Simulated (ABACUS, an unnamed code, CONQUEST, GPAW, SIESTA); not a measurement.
VClO: 5 runs at one level of theory

```
V Cl O
1.0
     3.30000    0.00000    0.00000
     0.00000    3.78000    0.00000
     0.00000    0.00000    7.91000
V Cl O
2 2 2
Direct
  0.50080 0.99325 0.88143
  0.99863 0.50383 0.10683
  0.99283 0.00217 0.66854
  0.49264 0.49501 0.33010
  0.98768 0.99073 0.04936
  0.52994 0.50373 0.95453
```

Atoms were shifted at random by some hundredths of an Å from the given cell, which wasn't relaxed again for these runs.

Alike in all runs: task single point; functional PBEsol; k mesh 8 × 7 × 4; occupations fermi-dirac, width 0.05 eV; collinear spin, ferromagnetic start; no spin-orbit coupling. Pressure is positive in compression and, in plane waves, holds the error of the finite cutoff.

| program and potentials | plane-wave cutoff (eV) | notes | pressure (GPa) | net moment per atom (μB) | largest force (eV/Å) | energy over the undisturbed cell (meV/atom) |
| --- | --- | --- | --- | --- | --- | --- |
| SIESTA, files PseudoDojo sr-pbesol-0.4.1-standard, DZP (energy shift 0.003 Ry; two zetas on semicore shells) | - | atomic basis | -1.29 | 0.67 | 1.132 | 18.46 |
| ABACUS, PseudoDojo NC SR 0.4.1 PBEsol standard, plane waves | 1143 | - | -2.94 | 0.67 | 1.057 | 17.89 |
| CONQUEST, PseudoDojo NC PBEsol, DZP, grid cutoff 150 Ha | - | atomic basis | -1.89 | 0.67 | 1.080 | 17.66 |
| unnamed code, all-electron LAPW, scalar-relativistic | - | - | ? | ? | ? | - |
| GPAW, PAW data sets generated for this functional | 800 | - | -1.65 | 0.67 | 1.132 | - |

Problem. Estimate from the other rows what the run with the unnamed code, all-electron LAPW, scalar-relativistic gave.

Solution. Pressure -2.79 GPa; net moment per atom 0.67 μB; largest force 1.070 eV/Å. The other rows, which needn't bracket it: pressure -2.94 to -1.29; net moment per atom 0.67; largest force 1.057 to 1.132; energy over the undisturbed cell 17.66 to 18.46.

Wall-clock: PBEsol single point in the unnamed code (6 atoms), 12 min on 4 threads. The hosts were shared, and the unnamed code was a development build.
